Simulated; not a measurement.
# Ba2N: a listed cell, distorted in several ways

A set of self-consistent runs on Ba2N under moves of single atoms, further strains and shifts, swapped elements, distortions that keep the symmetry, to map its energy surface near the listed cell.

Method: DFT PBE, scalar-relativistic, plane waves, PAW.

1 further run of the same task is left out (set aside as unsound or not needed).

## Step 1: Starting point

Symmetry: R-3m, No. 166, trigonal system. The conventional cell has a = 3.991 Å, b = 3.991 Å, c = 22.079 Å, α = 90.00°, β = 90.00°, γ = 120.00°. Around Ba (site symmetry 3m) lie 3 N at 2.73 Å. N (site symmetry -3m) is surrounded by 6 Ba at 2.73 Å.

Structure file:

```cif
data_structure
_symmetry_space_group_name_H-M 'P 1'
_symmetry_Int_Tables_number 1
_cell_length_a 7.7119
_cell_length_b 7.7119
_cell_length_c 7.7119
_cell_angle_alpha 29.991
_cell_angle_beta 29.991
_cell_angle_gamma 29.991
_cell_volume 101.51
loop_
_atom_site_label
_atom_site_type_symbol
_atom_site_fract_x
_atom_site_fract_y
_atom_site_fract_z
_atom_site_occupancy
Ba1 Ba 0.26690 0.26690 0.26690 1
Ba2 Ba 0.73310 0.73310 0.73310 1
N1 N 0.00000 0.00000 0.00000 1
```

The structure comes from the Crystallography Open Database.

## Step 2: A single atom displaced

The change: atom 3 (N) moved by 0.04 Å.

The input, input.yaml:

```yaml
crystal:
  lattice:
    - [1.9953990947, 1.1520442045, 7.35967]
    - [-1.9953990947, 1.1520442045, 7.35967]
    - [0.0, -2.3040884089, 7.35967]
  atoms:
    - { symbol: Ba, position: [0.2669, 0.2669, 0.2669] }
    - { symbol: Ba, position: [0.7331, 0.7331, 0.7331] }
    - { symbol: "N", position: [0.0112759398, -0.0112759398, 0.0] }
basis:
  ecutwfc: 420
kpoints:
  mp_grid: { grid: [12, 12, 12] }
hamiltonian:
  xc: pbe
scf:
  occupations: { method: gaussian, width: 0.1 }
output:
  forces: true
  stress: true
  eigenvalues: true
```

The log of the run (excerpt; [...] marks lines left out):

```text
Warning: RAYON_NUM_THREADS=1 ignored (pool sized by the plan → 1); use --threads N
[...]
Pseudopotentials: kind: paw
Pseudopotential: Ba, paw, valence charge 10, recommended cutoff 420 eV (normal), Ba.paw
Pseudopotential: N, paw, valence charge 5, recommended cutoff 420 eV (normal), N.paw
Functional definition: PBE
[...]
Crystal: 3 atoms, lattice volume = 101.510 Å³
Basis set: ecut = 420 eV, 1987 PW (Γ), FFT grids on a1−a3, a2−a3, a3, exchange–correlation on 54×54×108 points (8 copies of the dense FFT grid, shifted against one another)
Bands: 17, of which v1, the nominal top of the filled ones, is band 13 counted from 1 (12 counted from 0)
Symmetry: 2 space group operations
Space group: C2 (ITA 5), of the structure as read, at distance tolerance 4.7e-5 Å
k-points: 476 of 1728 (time reversal used)
[...]
SCF iter   1: F=—  HF=-12284.401276 eV  |F-HF|=—  |Δ(HF+E_count)|=         —  Δρ=4.66e-3  dr2=5.13e-2  ethr=1.77e-3  ⟨swp⟩=6.8  Hψ=49841  notcnv=0
[...]
SCF iter   8: F=-12284.392261 eV  HF=-12284.392261 eV  |F-HF|=2.63e-9  |Δ(HF+E_count)|=   4.51e-8  Δρ=1.86e-6  dr2=7.12e-9  ethr=4.00e-10  ⟨swp⟩=6.2  Hψ=42198  notcnv=0
[...]
SCF converged after 8 iterations
Free energy (F): -12284.392261 eV
[...]
E sigma→0 (E₀):  -12284.386067 eV
Entropy (-TS):   -0.012387 eV (-4.129 meV/atom)
Fermi energy:    8.214724 eV
[...]
--- Forces (eV/Å), atoms counted from 1 ---
  atom   1  Ba     0.03728548    -0.00276386    -0.16587405
  atom   2  Ba     0.03728548     0.00276386     0.16587405
  atom   3  N     -0.07456977     0.00000000    -0.00000000
[...]
--- Stress (GPa, compression-positive) ---
        0.897651      -0.000000       0.000000
       -0.000000       0.896555       0.011649
        0.000000       0.011649       1.761051
  P = ⅓ Tr σ = 1.1851 GPa (11.851 kbar)
--- Band table (eV; the first three rows and the last of 476) ---
  k-point 0: bands = ["-19.9485", "-19.7560", "-6.4946", "-4.7297", "-4.7293", "-4.6355", "-4.6017", "-4.6001", "-2.9491", "5.3459", "6.1077", "6.1078", "6.6867", "9.9797", "10.1720", "10.6286", "10.6424"]
[...]
```

Wall time 70 s (1 thread of an x86-64 CPU, shared host); peak memory 0.99 GiB.

Sizes of the forces (eV/Å): Ba1 0.17, Ba2 0.17, N3 0.07.

## Step 3: Substitution of an element, cell strained: Ba → Sr, first probe

The change: Sr takes all sites of Ba, and lengths are scaled by 0.952 as a first guess of the size; strain xx, yy, zz, yz, xz, xy = +1.9, +1.9, +1.9, +0.0, +0.0, +0.0 %.

The input, input.yaml:

```yaml
crystal:
  lattice:
    - [1.9366104554, 1.1181025678, 7.1428386973]
    - [-1.9366104554, 1.1181025678, 7.1428386973]
    - [0.0, -2.2362051354, 7.1428386973]
  atoms:
    - { symbol: Sr, position: [0.2669, 0.2669, 0.2669] }
    - { symbol: Sr, position: [0.7331, 0.7331, 0.7331] }
    - { symbol: "N", position: [0.0, 0.0, 0.0] }
basis:
  ecutwfc: 420
kpoints:
  mp_grid: { grid: [6, 6, 6] }
hamiltonian:
  xc: pbe
scf:
  occupations: { method: gaussian, width: 0.1 }
output:
  forces: true
  stress: true
  eigenvalues: true
```

The log of the run (excerpt; [...] marks lines left out):

```text
[...]
SCF converged after 6 iterations
Free energy (F): -7474.051556 eV
[...]
E sigma→0 (E₀):  -7474.050013 eV
Entropy (-TS):   -0.003085 eV (-1.028 meV/atom)
Fermi energy:    6.396854 eV
[...]
--- Forces (eV/Å), atoms counted from 1 ---
  atom   1  Sr     0.00000000     0.00000000     0.52298933
  atom   2  Sr     0.00000000    -0.00000000    -0.52298933
  atom   3  N     -0.00000000     0.00000000    -0.00000000
[...]
--- Stress (GPa, compression-positive) ---
       -1.226641       0.000000       0.000000
        0.000000      -1.226641      -0.000000
        0.000000      -0.000000      -2.915530
  P = ⅓ Tr σ = -1.7896 GPa (-17.896 kbar)
--- Band table (eV; the first three rows and the last of 32) ---
  k-point 0: bands = ["-28.7148", "-28.6532", "-11.1496", "-10.5818", "-10.5818", "-10.5388", "-10.5202", "-10.5202", "-5.1973", "3.8238", "4.5008", "5.2158", "5.2158", "9.1151", "9.2173", "10.0322", "10.0322"]
[...]
```

Wall time 2.4 s (1 thread of an x86-64 CPU, shared host); peak memory 0.4 GiB.

## Step 4: One element swapped, cell strained: Ba → Sr

input.yaml: that of step 3 with these lines changed.

```diff
@@ -12,3 +12,3 @@
 kpoints:
-  mp_grid: { grid: [6, 6, 6] }
+  mp_grid: { grid: [12, 12, 12] }
 hamiltonian:
```

The log of the run (excerpt; [...] marks lines left out):

```text
Warning: RAYON_NUM_THREADS=1 ignored (pool sized by the plan → 1); use --threads N
[...]
[... 1 set-up line as earlier in the session ...]
Pseudopotential: Sr, paw, valence charge 10, recommended cutoff 420 eV (normal), Sr.paw
[... 2 set-up lines as earlier in the session ...]
[...]
Crystal: 3 atoms, lattice volume = 92.800 Å³
Basis set: ecut = 420 eV, 1835 PW (Γ), FFT grids on a1−a3, a2−a3, a3, exchange–correlation on 54×54×108 points (8 copies of the dense FFT grid, shifted against one another)
Bands: 17, of which v1, the nominal top of the filled ones, is band 13 counted from 1 (12 counted from 0)
Symmetry: 12 space group operations
Space group: R-3m (ITA 166), of the structure as read, at distance tolerance 4.5e-5 Å
k-points: 189 of 1728
[...]
SCF iter   1: F=—  HF=-7474.035376 eV  |F-HF|=—  |Δ(HF+E_count)|=         —  Δρ=1.32e-3  dr2=5.60e-3  ethr=1.77e-3  ⟨swp⟩=9.6  Hψ=22868  notcnv=0
[...]
SCF iter   9: F=-7474.035858 eV  HF=-7474.035858 eV  |F-HF|=6.72e-9  |Δ(HF+E_count)|=   1.03e-8  Δρ=4.04e-6  dr2=1.82e-8  ethr=4.00e-10  ⟨swp⟩=8.0  Hψ=17883  notcnv=0
[...]
SCF converged after 9 iterations
Free energy (F): -7474.035858 eV
[...]
E sigma→0 (E₀):  -7474.032809 eV
Entropy (-TS):   -0.006098 eV (-2.033 meV/atom)
Fermi energy:    6.444571 eV
[...]
--- Forces (eV/Å), atoms counted from 1 ---
  atom   1  Sr     0.00000000     0.00000000     0.51156840
  atom   2  Sr     0.00000000    -0.00000000    -0.51156840
  atom   3  N      0.00000000     0.00000000    -0.00000000
[...]
--- Stress (GPa, compression-positive) ---
       -1.173486       0.000000       0.000000
        0.000000      -1.173486      -0.000000
        0.000000      -0.000000      -2.933736
  P = ⅓ Tr σ = -1.7602 GPa (-17.602 kbar)
--- Band table (eV; the first three rows and the last of 189) ---
  k-point 0: bands = ["-28.7154", "-28.6537", "-11.1511", "-10.5822", "-10.5822", "-10.5398", "-10.5206", "-10.5206", "-5.2052", "3.8190", "4.5021", "5.2090", "5.2090", "9.1148", "9.2130", "10.0310", "10.0310"]
[...]
```

Wall time 14 s (1 thread of an x86-64 CPU, shared host); peak memory 0.57 GiB.

## Step 5: A change within the space group

The change: strain xx, yy, zz, yz, xz, xy = +1.4, +1.4, +7.4, +0.0, +0.0, +0.0 %; atoms moved by 0.25 Å root mean square, at most 0.31 Å.

The input, input.yaml:

```yaml
crystal:
  lattice:
    - [2.0224966144, 1.1676889648, 7.9011945186]
    - [-2.0224966144, 1.1676889648, 7.9011945186]
    - [0.0, -2.3353779295, 7.9011945186]
  atoms:
    - { symbol: Ba, position: [0.2807677512, 0.2807677512, 0.2807677512] }
    - { symbol: Ba, position: [0.7192322488, 0.7192322488, 0.7192322488] }
    - { symbol: "N", position: [0.0, 0.0, 0.0] }
basis:
  ecutwfc: 420
kpoints:
  mp_grid: { grid: [12, 12, 12] }
hamiltonian:
  xc: pbe
scf:
  occupations: { method: gaussian, width: 0.1 }
output:
  forces: true
  stress: true
  eigenvalues: true
```

The log of the run (excerpt; [...] marks lines left out):

```text
Warning: RAYON_NUM_THREADS=1 ignored (pool sized by the plan → 1); use --threads N
[...]
[... 4 set-up lines as earlier in the session ...]
[...]
Crystal: 3 atoms, lattice volume = 111.959 Å³
Basis set: ecut = 420 eV, 2211 PW (Γ), FFT grids on a1−a3, a2−a3, a3, exchange–correlation on 60×60×120 points (8 copies of the dense FFT grid, shifted against one another)
Bands: 17, of which v1, the nominal top of the filled ones, is band 13 counted from 1 (12 counted from 0)
[... 1 set-up line as earlier in the session ...]
Space group: R-3m (ITA 166), of the structure as read, at distance tolerance 4.8e-5 Å
k-points: 189 of 1728
[...]
SCF iter   1: F=—  HF=-12283.896236 eV  |F-HF|=—  |Δ(HF+E_count)|=         —  Δρ=4.37e-3  dr2=5.51e-2  ethr=1.77e-3  ⟨swp⟩=8.1  Hψ=20938  notcnv=0
[...]
SCF iter   8: F=-12283.888695 eV  HF=-12283.888695 eV  |F-HF|=4.35e-9  |Δ(HF+E_count)|=   2.55e-7  Δρ=3.27e-6  dr2=2.03e-8  ethr=4.00e-10  ⟨swp⟩=6.4  Hψ=16165  notcnv=0
[...]
SCF converged after 8 iterations
Free energy (F): -12283.888695 eV
[...]
E sigma→0 (E₀):  -12283.882921 eV
Entropy (-TS):   -0.011548 eV (-3.849 meV/atom)
Fermi energy:    7.307677 eV
[...]
--- Forces (eV/Å), atoms counted from 1 ---
  atom   1  Ba     0.00000000    -0.00000000    -1.95783517
  atom   2  Ba     0.00000000     0.00000000     1.95783517
  atom   3  N      0.00000000     0.00000000    -0.00000000
[...]
--- Stress (GPa, compression-positive) ---
        3.362550      -0.000000       0.000000
       -0.000000       3.362550       0.000000
        0.000000       0.000000       5.045345
  P = ⅓ Tr σ = 3.9235 GPa (39.235 kbar)
--- Band table (eV; the first three rows and the last of 189) ---
  k-point 0: bands = ["-21.1834", "-20.7244", "-7.8739", "-6.0191", "-6.0191", "-5.6595", "-5.6595", "-5.6062", "-4.2460", "3.9362", "4.3590", "4.3590", "5.9556", "9.0787", "9.0787", "9.1704", "9.2783"]
[...]
```

Run time: 20 s. Hardware: 1 thread of an x86-64 CPU, shared host; peak memory 0.63 GiB.

## Step 6: A change within a subgroup

The change: strain xx, yy, zz, yz, xz, xy = +3.2, +5.6, +3.9, -0.4, +0.7, +2.0 %; atoms moved by 0.15 Å root mean square, at most 0.18 Å.

The input, input.yaml:

```yaml
crystal:
  lattice:
    - [2.135317097, 1.2258471917, 7.6556711146]
    - [-1.9850224016, 1.1460312279, 7.6274162634]
    - [0.0060246954, -2.4621815703, 7.6556792714]
  atoms:
    - { symbol: Ba, position: [0.293688706, 0.213983744, 0.293688706] }
    - { symbol: Ba, position: [0.706311294, 0.786016256, 0.706311294] }
    - { symbol: "N", position: [0.0, 0.0, 0.0] }
basis:
  ecutwfc: 420
kpoints:
  mp_grid: { grid: [12, 12, 12] }
hamiltonian:
  xc: pbe
scf:
  occupations: { method: gaussian, width: 0.1 }
output:
  forces: true
  stress: true
  eigenvalues: true
```

The log of the run:

```text
Warning: 2 symmetry operations that the atoms keep within the bar at which the run's group was sought (crystal.symmetry.tolerance 1.0e-5, or twice it) were not taken beside the 2 unitary ones that the detection took (of a slab, those that keep its plane). If the more symmetric cell is meant, write the vectors of crystal.lattice to more decimals, or, with the positions in fractional coordinates, give it by lengths and angles (which lays the cell in the standard orientation, to which the deck's other Cartesian keys then refer), with the lengths that are meant to be equal typed equal, the angles likewise, and each angle that the symmetry fixes typed at its exact value (of a frozen-density pass: in the run whose state it reads). The detection then takes those 2 too, where the atoms keep them as a group. The lattice (crystal.lattice as typed, or as saved on a frozen-density pass laid at its state's geometry) misses each of them by more than the tolerance, the farthest off changing a squared length by the fraction 1.0e-5. The run does not impose them: its cell is that one, or, where this deck is also told that its lattice was moved onto its group, that cell laid onto the operations that were taken. If the cell is strained on purpose, what lies past the tolerance is rightly left out.
Warning: RAYON_NUM_THREADS=1 ignored (pool sized by the plan → 1); use --threads N
basis.fft_grid_basis auto: the FFT boxes are laid along the combinations [[1, -1, 0], [0, 1, -1], [0, 1, 0]] of the cell's own vectors, 4.121, 4.121 and 7.964 Å long. The dense box has 30×30×54 points. Along the cell's own vectors, as sized, it would have 54×54×54, 3.24 times as many. basis.fft_grid_basis: typed keeps the cell's own vectors: state it where this run's energies or levels are differenced outside the engine with another run's, or held beside a run that keeps those vectors.
Engine: dft, x86_64-unknown-linux-gnu
[... 4 set-up lines as earlier in the session ...]
  parameter kappa = 0.804
  parameter beta = 0.06672455060314922
  exchange = pbe_x(kappa = kappa, mu = beta*pi^2/3)
  correlation = pbe_c(beta = beta)
Crystal: 3 atoms, lattice volume = 114.885 Å³
Basis set: ecut = 420 eV, 2227 PW (Γ), FFT grids on a1−a2, a2−a3, a2, exchange–correlation on 60×60×108 points (8 copies of the dense FFT grid, shifted against one another)
Bands: 17, of which v1, the nominal top of the filled ones, is band 13 counted from 1 (12 counted from 0)
[... 1 set-up line as earlier in the session ...]
k-points: 868 of 1728
Non-local potential: Ba, projectors of the file, l = 0: 3, l = 1: 2, l = 2: 2, l = 3: 2
Non-local potential: N, projectors of the file, l = 0: 2, l = 1: 2, l = 2: 1
PAW form: soft (Blöchl's): semilocal exchange-correlation on the pseudo side does not see the compensation charge
PAW one-centre angular grid: Ba, 194 points (default); XC on 64 Gauss nodes
PAW one-centre angular grid: N, 110 points (default); XC on 64 Gauss nodes
Initial density: superposition of atomic densities (neutral atoms: chi_scale 0, normalization atom), corrected by the library's trained network
Initial wavefunctions: pseudopotential atomic-orbital guess
Functional: x = pbe(κ = 0.804, μ = 0.2195149727645171), c = pbe(β = 0.06672455060314922)
SCF iter   1: F=—  HF=-12284.282483 eV  |F-HF|=—  |Δ(HF+E_count)|=         —  Δρ=2.98e-3  dr2=3.35e-2  ethr=1.77e-3  ⟨swp⟩=7.0  Hψ=92721  notcnv=0
preconditioner: auto → Kerker (q_TF=auto, 2.116 Å⁻¹)  [metal: Δε(μ)=0.003 eV  Ē_g=10.904 eV  σ=0.100 eV  W_gap=0.02  n_scr=22 (ndim 8)  ℏωp=15.9 eV  f_vac=0.000  D(μ)=1.84/eV (n_scr^D=4)]
the mixing steps aren't corrected for partly filled atomic shells, since the memory limit or a GPU had no room for it. The iterations and, of several solutions, the one reached can differ
SCF iter   2: F=—  HF=-12284.278493 eV  |F-HF|=—  |Δ(HF+E_count)|=   3.99e-3  Δρ=1.88e-3  dr2=1.14e-2  ethr=1.34e-4  ⟨swp⟩=2.2  Hψ=24335  notcnv=0
SCF iter   3: F=—  HF=-12284.277297 eV  |F-HF|=—  |Δ(HF+E_count)|=   1.20e-3  Δρ=9.00e-4  dr2=8.42e-3  ethr=4.57e-5  ⟨swp⟩=2.0  Hψ=16797  notcnv=0
SCF iter   4: F=—  HF=-12284.275832 eV  |F-HF|=—  |Δ(HF+E_count)|=   1.46e-3  Δρ=4.53e-4  dr2=6.69e-4  ethr=3.37e-5  ⟨swp⟩=2.7  Hψ=23645  notcnv=0
SCF iter   5: F=—  HF=-12284.275713 eV  |F-HF|=—  |Δ(HF+E_count)|=   1.19e-4  Δρ=1.61e-4  dr2=2.83e-4  ethr=2.67e-6  ⟨swp⟩=1.5  Hψ=16844  notcnv=0
SCF iter   6: F=—  HF=-12284.275653 eV  |F-HF|=—  |Δ(HF+E_count)|=   6.06e-5  Δρ=6.64e-5  dr2=1.23e-5  ethr=1.13e-6  ⟨swp⟩=2.6  Hψ=22674  notcnv=0
SCF iter   7: F=—  HF=-12284.275659 eV  |F-HF|=—  |Δ(HF+E_count)|=   6.29e-6  Δρ=1.58e-5  dr2=5.71e-7  ethr=4.91e-8  ⟨swp⟩=2.3  Hψ=22903  notcnv=0  defer=5
```

Wall time 76 s (1 thread of an x86-64 CPU, shared host).

It was stopped at the time limit.

## Step 7: Results

```
step                                         case  energy (meV/atom)  pressure (GPa)  largest force (eV/Å)  gap on the mesh (eV)
   2                      a single atom displaced               +0.0             1.2                  0.17                  0.00
   4  one element swapped, cell strained: Ba → Sr                n/a            -1.8                  0.51                  0.00
   5              a change within the space group             +167.7             3.9                  1.96                  0.00
   6                   a change within a subgroup            timeout
```

Energies are counted from step 2, with the smearing taken to zero. Other atoms or functionals have another zero of energy (n/a). A gap of 0.00 means none on the mesh at this level.

**Reading.** Among the distorted cells of the listed formula and level the largest force, 1.96 eV/Å, comes in step 5, shared by 2 atoms. The distorted cells of the listed formula and level show no gap on the mesh. The final runs have no spin polarisation, so no magnetic state was tried and one may lie lower.
